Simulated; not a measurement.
# Bi2Se3 (Paraguanajuatite) (R-3m): a series of runs

The runs below take Bi2Se3 (Paraguanajuatite) through single point, equation of state, with BLYP.

All numbers are computed with an electronic-structure code; they aren't measurements. Logs are shortened: lines on timing, memory, paths and dates and some standing lists are left out, and cuts for length are marked.

### Step 1. Starting point

Symmetry: R-3m, No. 166, trigonal system. Conventional cell: a = 4.143 Å, b = 4.143 Å, c = 28.636 Å, α = 90.00°, β = 90.00°, γ = 120.00°. Bi (site symmetry 3m) is surrounded by 6 Se at 2.85 to 3.07 Å. Se (site symmetry 3m) is surrounded by 3 Bi at 2.85 Å. Se (site symmetry -3m) is surrounded by 6 Bi at 3.07 Å.

### Step 2. Single point, BLYP, 26.68 Å³/atom (volume scaled by 0.94)

input.yaml

```yaml
crystal:
  lattice:
    - [2.0292126242, 1.1715664548, 9.3504759364]
    - [-2.0292126242, 1.1715664548, 9.3504759364]
    - [0.0, -2.3431329097, 9.3504759364]
  atoms:
    - { symbol: Bi, position: [0.5992, 0.5992, 0.5992] }
    - { symbol: Bi, position: [0.4008, 0.4008, 0.4008] }
    - { symbol: Se, position: [0.7883, 0.7883, 0.7883] }
    - { symbol: Se, position: [0.2117, 0.2117, 0.2117] }
    - { symbol: Se, position: [0.0, 0.0, 0.0] }
hamiltonian:
  xc: blyp
  pseudopotentials: { kind: paw }
kpoints:
  mp_grid: { grid: [8, 8, 8] }
scf:
  occupations: { method: fermi_dirac, width: 0.05 }
output:
  forces: true
  stress: true
  eigenvalues: true
  write_density: true
  write_potential: true
  elf: true
  volumetric_format: npy
```

Potentials or basis: built-in PAW.

Run with:

```sh
$ dft run input.yaml --threads 2 --pin off --max-ram 5120MiB --backend cpu --events-out ev --progress --plain --runs-dir out
```

The log of the run:

```text
Warning: RAYON_NUM_THREADS=2 ignored (pool sized by the plan → 2); use --threads N
basis.fft_grid_basis auto: the FFT boxes are laid along the combinations [[1, -1, 0], [0, 1, 0], [0, -1, 1]] of the cell's own vectors, 4.058, 9.640 and 4.058 Å long. The dense box has 30×72×30 points. Along the cell's own vectors, as sized, it would have 72×72×72, 5.76 times as many. Of the 12 symmetry operations that the crystal satisfies within crystal.symmetry.tolerance (time reversal apart; of a slab, those that keep its plane) the dense box along the cell's own vectors carries 12, and the one as laid loses 8 of those. basis.fft_grid_basis: typed keeps the cell's own vectors: state it where this run's energies or levels are differenced outside the engine with another run's, or held beside a run that keeps those vectors. Those combinations have planes normal to reciprocal vector 3, as the cell's own vectors have. Each planar average written beside output.write_density, output.write_potential has a row for each plane of the box: 30. The volumetric files lie along those combinations, not along the cell's own vectors: a cube or XSF file states them, and fields.json those of NumPy files.
Engine: dft, x86_64-unknown-linux-gnu
Pseudopotentials: kind: paw
Pseudopotential: Bi, paw, valence charge 15, recommended cutoff 420 eV (normal), Bi.paw
Pseudopotential: Se, paw, valence charge 16, recommended cutoff 420 eV (normal), Se.paw
Functional definition: BLYP
  parameter beta = 0.0042
  parameter a = 0.04918
  parameter b = 0.132
  parameter c = 0.2533
  parameter d = 0.349
  exchange = b88_x(beta = beta)
  correlation = lyp_c(a = a, b = b, c = c, d = d)
Crystal: 5 atoms, lattice volume = 133.377 Å³
Basis set: ecut = 420 eV, 2611 PW (Γ), FFT grids on a1−a2, a2, −a2+a3, exchange–correlation on 60×144×60 points (8 copies of the dense FFT grid, shifted against one another)
Bands: 47, of which v1, the nominal top of the filled ones, is band 39 counted from 1 (38 counted from 0)
Symmetry: 12 space group operations
Space group: R-3m (ITA 166), of the structure as read, at distance tolerance 5.1e-5 Å
k-points: 65 of 512
Non-local potential: Bi, projectors of the file, l = 0: 2, l = 1: 2, l = 2: 2, l = 3: 2
Non-local potential: Se, projectors of the file, l = 0: 2, l = 1: 2, l = 2: 3, l = 3: 1
PAW form: soft (Blöchl's): semilocal exchange-correlation on the pseudo side does not see the compensation charge
PAW frozen core: Bi, regenerated for the run's functional, and the local potential with it (the file was generated under x = pbe(κ = 0.804, μ = 0.2195149727645171), c = pbe(β = 0.06672455060314922))
PAW frozen core: Se, regenerated for the run's functional, and the local potential with it (the file was generated under x = pbe(κ = 0.804, μ = 0.2195149727645171), c = pbe(β = 0.06672455060314922))
PAW one-centre angular grid: Bi, 590 points (default); XC on 64 Gauss nodes
PAW one-centre angular grid: Se, 590 points (default); XC on 64 Gauss nodes
Initial density: superposition of atomic densities (neutral atoms: chi_scale 0, normalization atom), corrected by the library's trained network
Initial wavefunctions: pseudopotential atomic-orbital guess
Functional: x = b88, c = lyp
SCF iter   1: F=—  HF=-41292.287515 eV  |F-HF|=—  |Δ(HF+E_count)|=         —  Δρ=7.30e-3  dr2=1.00e-1  ethr=1.77e-3  ⟨swp⟩=8.4  Hψ=12932  notcnv=0  defer=10
preconditioner: auto → Resta (q_TF=auto, 2.495 Å⁻¹)  ε∞=4.0  [insulator: Δε(μ)=0.299 eV  Ē_g=9.763 eV  σ=0.050 eV  W_gap=0.90  n_scr=36 (ndim 8)  ℏωp=17.0 eV  f_vac=0.024  D(μ)=0.01/eV (n_scr^D=0)  ε∞_Penn≈4.0]
SCF iter   2: F=—  HF=-41292.264082 eV  |F-HF|=—  |Δ(HF+E_count)|=   2.34e-2  Δρ=2.99e-3  dr2=1.67e-2  ethr=1.29e-4  ⟨swp⟩=2.0  Hψ=4251  notcnv=0  defer=97
SCF iter   3: F=—  HF=-41292.260249 eV  |F-HF|=—  |Δ(HF+E_count)|=   3.83e-3  Δρ=1.46e-3  dr2=5.62e-3  ethr=2.14e-5  ⟨swp⟩=2.8  Hψ=5533  notcnv=0  defer=97
SCF iter   4: F=—  HF=-41292.259303 eV  |F-HF|=—  |Δ(HF+E_count)|=   9.46e-4  Δρ=4.94e-4  dr2=6.43e-4  ethr=7.20e-6  ⟨swp⟩=2.0  Hψ=3450  notcnv=0  defer=97
SCF iter   5: F=—  HF=-41292.259273 eV  |F-HF|=—  |Δ(HF+E_count)|=   3.03e-5  Δρ=1.76e-4  dr2=7.95e-5  ethr=8.25e-7  ⟨swp⟩=2.0  Hψ=4843  notcnv=0  defer=97
SCF iter   6: F=—  HF=-41292.259273 eV  |F-HF|=—  |Δ(HF+E_count)|=   6.69e-7  Δρ=6.27e-5  dr2=4.72e-6  ethr=1.02e-7  ⟨swp⟩=2.0  Hψ=4843  notcnv=0  defer=97
SCF iter   7: F=—  HF=-41292.259279 eV  |F-HF|=—  |Δ(HF+E_count)|=   5.44e-6  Δρ=1.16e-5  dr2=1.76e-7  ethr=6.05e-9  ⟨swp⟩=2.0  Hψ=5493  notcnv=0  defer=97
SCF iter   8: F=-41292.259279 eV  HF=-41292.259279 eV  |F-HF|=1.49e-8  |Δ(HF+E_count)|=   1.46e-7  Δρ=4.13e-6  dr2=2.02e-8  ethr=1.28e-10  ⟨swp⟩=14.3  Hψ=25251  notcnv=0
SCF 1 converged in 8 iterations: F = -41292.259279 eV  dr2 = 2.02e-8
  Residual-converged pass: ⟨swp⟩=1.0  Hψ=3315  notcnv=0  max |occ|·‖R‖ = 7.0e-9 eV (tolerance 1.0e-8 eV)  dr2=2.02e-8  dr2_onsite=2.06e-8  max |Δocc| = 2.3e-11
SCF converged after 8 iterations
Free energy (F): -41292.259279 eV
Harris-Foulkes:  -41292.259279 eV  (|F-HF|=1.49e-8)
Internal energy: -41292.259089 eV  (E = F + TS)
E sigma→0 (E₀):  -41292.259184 eV
Entropy (-TS):   -0.000190 eV (-0.038 meV/atom)
Fermi energy:    10.653306 eV
--- Per-component energies (eV) ---
  E_band       = -1239.535103
  E_kinetic    = 970.033241
  E_local      = -10092.937279  (includes V_loc(G=0)·N_el)
  E_nonlocal   = -680.272975
  E_hartree    = 4522.945305
  E_xc         = -612.848616
  E_vxc        = -577.852279  (∫ρ·V_xc dr)
  E_paw        = -27157.149269  (= ΣΔE_a)
  E_vpaw       = 95.604651  (= ΣTr[D̂ρ^β])
  E_aug_tail   = -0.002838  (compensation charges beyond the density's cutoff)
  E_ewald      = -8242.640956
  E_core_change = 0.614299  (= ΣΔE_core)
  E_smearing   = -0.000190  (= −TS)
  E_closure    = 0.000000  (closes the sum)
  Σ components = -41292.259279   (vs F -41292.259279, Δ=0.00e0)
--- Forces (eV/Å), atoms counted from 1 ---
  atom   1  Bi     0.00000000    -0.00000000     0.32013554
  atom   2  Bi     0.00000000     0.00000000    -0.32013554
  atom   3  Se     0.00000000    -0.00000000     0.83068802
  atom   4  Se     0.00000000     0.00000000    -0.83068802
  atom   5  Se     0.00000000     0.00000000     0.00000000
  max |Σ_I F_I| component: 0.00e0 eV/Å
--- Stress (GPa, compression-positive) ---
       11.732857       0.000000       0.000000
        0.000000      11.732857       0.000000
        0.000000       0.000000      11.262173
  P = ⅓ Tr σ = 11.5760 GPa (115.760 kbar)
--- Band table (eV; the first three rows and the last of 65) ---
  k-point 0: bands = ["-36.9808", "-36.9808", "-36.9804", "-36.9804", "-36.9722", "-36.9722", "-36.9716", "-36.9716", "-36.9675", "-36.9673", "-36.8413", "-36.8337", "-36.8337", "-36.8016", "-36.8016", "-12.7230", "-12.7230", "-12.7201", "-12.7201", "-12.6997", "-12.6965", "-12.6896", "-12.6896", "-12.6859", "-12.6859", "-4.4889", "-3.6950", "-2.7442", "0.8187", "1.6689", "8.1587", "8.2638", "8.4189", "8.4189", "8.4507", "8.4507", "9.1508", "9.1508", "10.5412", "10.7654", "11.8465", "11.8465", "12.6660", "13.2603", "13.2603", "16.4935", "17.6512"]
  k-point 1: bands = ["-36.9808", "-36.9808", "-36.9804", "-36.9804", "-36.9723", "-36.9722", "-36.9716", "-36.9716", "-36.9675", "-36.9673", "-36.8413", "-36.8337", "-36.8337", "-36.8016", "-36.8016", "-12.7264", "-12.7229", "-12.7186", "-12.7159", "-12.6972", "-12.6940", "-12.6917", "-12.6898", "-12.6880", "-12.6856", "-4.3360", "-3.5628", "-2.6490", "0.7217", "1.4927", "7.2119", "7.3161", "7.9013", "8.0310", "8.5539", "8.9890", "9.0462", "9.4258", "9.7505", "11.6807", "12.3152", "12.3594", "12.6876", "13.2479", "13.5599", "16.0967", "16.7149"]
  k-point 2: bands = ["-36.9808", "-36.9807", "-36.9805", "-36.9803", "-36.9723", "-36.9723", "-36.9717", "-36.9715", "-36.9674", "-36.9673", "-36.8413", "-36.8338", "-36.8337", "-36.8016", "-36.8015", "-12.7361", "-12.7310", "-12.7101", "-12.7072", "-12.6997", "-12.6947", "-12.6879", "-12.6878", "-12.6839", "-12.6838", "-3.8905", "-3.1982", "-2.4067", "0.3412", "1.0001", "6.0645", "6.5871", "7.0740", "7.3780", "7.9163", "8.5514", "9.0970", "9.2470", "9.9501", "11.7410", "12.5096", "12.7007", "13.3671", "13.7473", "14.7395", "15.1982", "16.9187"]
  k-point 64: bands = ["-36.9808", "-36.9808", "-36.9804", "-36.9804", "-36.9722", "-36.9722", "-36.9716", "-36.9716", "-36.9675", "-36.9673", "-36.8413", "-36.8337", "-36.8337", "-36.8016", "-36.8016", "-12.7229", "-12.7229", "-12.7201", "-12.7201", "-12.6995", "-12.6967", "-12.6897", "-12.6897", "-12.6859", "-12.6859", "-4.3207", "-4.0542", "-2.4156", "0.2962", "2.1336", "7.5440", "8.3035", "8.3035", "8.7110", "8.7110", "8.9477", "8.9555", "8.9555", "10.0672", "11.1496", "12.1849", "12.1849", "12.6531", "12.8893", "12.8893", "16.4150", "17.2965"]
```

It took 7.7 s on 2 threads of Intel Xeon 6975P-C (Granite Rapids), shared host; peak memory 0.64 GiB.

Results:

| Property | Result |
| --- | --- |
| Free energy | -41292.2593 eV |
| Pressure | 11.6 GPa |
| Largest force | 0.831 eV/Å |
| Band gap on the k mesh | 0.22 eV, direct |

Caveat: spin-orbit coupling is left out, which as a rule narrows the gap of such compounds by several tenths of an eV; the PAW data sets come from PBE, with cores solved anew for the run's functional, which leaves a small shift of forces and pressure.

### Step 3. Single point, BLYP, 27.24 Å³/atom (volume scaled by 0.96)

input.yaml, as its differences from that of step 2:

```diff
@@ -2,5 +2,5 @@
   lattice:
-    - [2.0292126242, 1.1715664548, 9.3504759364]
-    - [-2.0292126242, 1.1715664548, 9.3504759364]
-    - [0.0, -2.3431329097, 9.3504759364]
+    - [2.0435033248, 1.1798171946, 9.416326528]
+    - [-2.0435033248, 1.1798171946, 9.416326528]
+    - [0.0, -2.3596343894, 9.416326528]
   atoms:
@@ -22,5 +22 @@
   eigenvalues: true
-  write_density: true
-  write_potential: true
-  elf: true
-  volumetric_format: npy
```

Potentials or basis: built-in PAW.

Run with:

```sh
$ dft run input.yaml --threads 2 --pin off --max-ram 5120MiB --backend cpu --events-out ev --progress --plain --runs-dir out
```

Wall time 5.4 s (2 threads of Intel Xeon 6975P-C (Granite Rapids), shared host); peak memory 0.64 GiB.

Results (log left out):

```
Free energy            : -41292.4468 eV
Pressure               : 9.6 GPa
Largest force          : 0.643 eV/Å
Band gap on the k mesh : 0.24 eV, direct
```

Caveat: spin-orbit coupling is left out, which as a rule narrows the gap of such compounds by several tenths of an eV; the PAW data sets come from PBE, with cores solved anew for the run's functional, which leaves a small shift of forces and pressure.

### Step 4. Single point, BLYP, 27.81 Å³/atom (volume scaled by 0.98)

input.yaml, as its differences from that of step 3:

```diff
@@ -2,5 +2,5 @@
   lattice:
-    - [2.0435033248, 1.1798171946, 9.416326528]
-    - [-2.0435033248, 1.1798171946, 9.416326528]
-    - [0.0, -2.3596343894, 9.416326528]
+    - [2.0575968965, 1.1879541221, 9.4812687632]
+    - [-2.0575968965, 1.1879541221, 9.4812687632]
+    - [0.0, -2.3759082442, 9.4812687632]
   atoms:
```

Run with:

```sh
$ dft run input.yaml --threads 2 --pin off --max-ram 5120MiB --backend cpu --events-out ev --progress --plain --runs-dir out
```

It took 5.7 s on 2 threads of Intel Xeon 6975P-C (Granite Rapids), shared host; peak memory 0.64 GiB.

The run converged. Its results:

```
Free energy            : -41292.6016 eV
Pressure               : 7.9 GPa
Largest force          : 0.468 eV/Å
Band gap on the k mesh : 0.25 eV, direct
```

Caveat: spin-orbit coupling is left out, which as a rule narrows the gap of such compounds by several tenths of an eV; the PAW data sets come from PBE, with cores solved anew for the run's functional, which leaves a small shift of forces and pressure.

### Step 5. Single point, BLYP, 28.38 Å³/atom

input.yaml, as its differences from that of step 4:

```diff
@@ -2,5 +2,5 @@
   lattice:
-    - [2.0575968965, 1.1879541221, 9.4812687632]
-    - [-2.0575968965, 1.1879541221, 9.4812687632]
-    - [0.0, -2.3759082442, 9.4812687632]
+    - [2.0715, 1.1959810826, 9.5453333333]
+    - [-2.0715, 1.1959810826, 9.5453333333]
+    - [0.0, -2.3919621653, 9.5453333333]
   atoms:
```

Run with:

```sh
$ dft run input.yaml --threads 2 --pin off --max-ram 5120MiB --backend cpu --events-out ev --progress --plain --runs-dir out
```

It took 6.8 s on 2 threads of Intel Xeon 6975P-C (Granite Rapids), shared host; peak memory 0.65 GiB.

The run converged. Its results:

| Item | Value |
| --- | --- |
| Free energy | -41292.7269 eV |
| Pressure | 6.3 GPa |
| Largest force | 0.305 eV/Å |
| Band gap on the k mesh | 0.27 eV, direct |

Caveat: spin-orbit coupling is left out, which as a rule narrows the gap of such compounds by several tenths of an eV; the PAW data sets come from PBE, with cores solved anew for the run's functional, which leaves a small shift of forces and pressure.

### Step 6. Single point, BLYP, 28.95 Å³/atom (volume scaled by 1.02)

input.yaml, as its differences from that of step 5:

```diff
@@ -2,5 +2,5 @@
   lattice:
-    - [2.0715, 1.1959810826, 9.5453333333]
-    - [-2.0715, 1.1959810826, 9.5453333333]
-    - [0.0, -2.3919621653, 9.5453333333]
+    - [2.0852189429, 1.2039017179, 9.6085493036]
+    - [-2.0852189429, 1.2039017179, 9.6085493036]
+    - [0.0, -2.407803436, 9.6085493036]
   atoms:
```

Potentials or basis: built-in PAW.

Run with:

```sh
$ dft run input.yaml --threads 2 --pin off --max-ram 5120MiB --backend cpu --events-out ev --progress --plain --runs-dir out
```

It took 6.9 s on 2 threads of Intel Xeon 6975P-C (Granite Rapids), shared host; peak memory 0.65 GiB.

The run converged. Its results:

```yaml
Free_energy: -41292.8254 eV
Pressure: 4.9 GPa
Largest_force: 0.154 eV/Å
Band_gap_on_the_k_mesh: 0.28 eV, direct
```

Caveat: spin-orbit coupling is left out, which as a rule narrows the gap of such compounds by several tenths of an eV; the PAW data sets come from PBE, with cores solved anew for the run's functional, which leaves a small shift of forces and pressure.

### Step 7. Single point, BLYP, 29.51 Å³/atom (volume scaled by 1.04)

input.yaml, as its differences from that of step 6:

```diff
@@ -2,5 +2,5 @@
   lattice:
-    - [2.0852189429, 1.2039017179, 9.6085493036]
-    - [-2.0852189429, 1.2039017179, 9.6085493036]
-    - [0.0, -2.407803436, 9.6085493036]
+    - [2.098759705, 1.2117194806, 9.6709442292]
+    - [-2.098759705, 1.2117194806, 9.6709442292]
+    - [0.0, -2.4234389614, 9.6709442292]
   atoms:
@@ -22 +22,5 @@
   eigenvalues: true
+  write_density: true
+  write_potential: true
+  elf: true
+  volumetric_format: npy
```

Run with:

```sh
$ dft run input.yaml --threads 2 --pin off --max-ram 5120MiB --backend cpu --events-out ev --progress --plain --runs-dir out
```

Wall time 8.8 s (2 threads of Intel Xeon 6975P-C (Granite Rapids), shared host); peak memory 0.66 GiB.

It converged, with:

```
Free energy            : -41292.8999 eV
Pressure               : 3.6 GPa
Largest force          : 0.017 eV/Å
Band gap on the k mesh : 0.29 eV, direct
```

Caveat: spin-orbit coupling is left out, which as a rule narrows the gap of such compounds by several tenths of an eV; the PAW data sets come from PBE, with cores solved anew for the run's functional, which leaves a small shift of forces and pressure.

### Step 8. Single point, BLYP, 30.08 Å³/atom (volume scaled by 1.06)

input.yaml, as its differences from that of step 7:

```diff
@@ -2,5 +2,5 @@
   lattice:
-    - [2.098759705, 1.2117194806, 9.6709442292]
-    - [-2.098759705, 1.2117194806, 9.6709442292]
-    - [0.0, -2.4234389614, 9.6709442292]
+    - [2.1121279616, 1.2194376472, 9.7325442609]
+    - [-2.1121279616, 1.2194376472, 9.7325442609]
+    - [0.0, -2.4388752945, 9.7325442609]
   atoms:
@@ -22,5 +22 @@
   eigenvalues: true
-  write_density: true
-  write_potential: true
-  elf: true
-  volumetric_format: npy
```

Run with:

```sh
$ dft run input.yaml --threads 2 --pin off --max-ram 5120MiB --backend cpu --events-out ev --progress --plain --runs-dir out
```

Run time: 6.8 s. Hardware: 2 threads of Intel Xeon 6975P-C (Granite Rapids), shared host; peak memory 0.65 GiB.

The run converged. Its results:

```yaml
Free_energy: -41292.9525 eV
Pressure: 2.4 GPa
Largest_force: 0.117 eV/Å
Band_gap_on_the_k_mesh: 0.30 eV, direct
```

Caveat: spin-orbit coupling is left out, which as a rule narrows the gap of such compounds by several tenths of an eV; the PAW data sets come from PBE, with cores solved anew for the run's functional, which leaves a small shift of forces and pressure.

### Step 9. Equation of state, BLYP

Potentials or basis: built-in PAW.

This step only gathers the single runs of the series.

What came out:

```yaml
Equilibrium_volume: "31.45 Å³/atom (rough: see the caveat)"
Bulk_modulus_at_fixed_shape_and_positions: 49 GPa (rough)
```

Energy against volume, from the lowest point:
```csv
volume (Å³/atom),energy (meV/atom)
26.675,138.64
27.243,101.14
27.810,70.18
28.378,45.13
28.946,25.42
29.513,10.53
30.081,0.00
```

Caveat: the potentials were made for another functional, which shifts forces and pressure; the minimum lies near or beyond the end of the volumes run; the cell was scaled at fixed shape and fractional positions, which overstates the stiffness of a crystal with free parameters, most of all of layers and chains; spin-orbit coupling is left out, which moves the levels of the heavy elements.
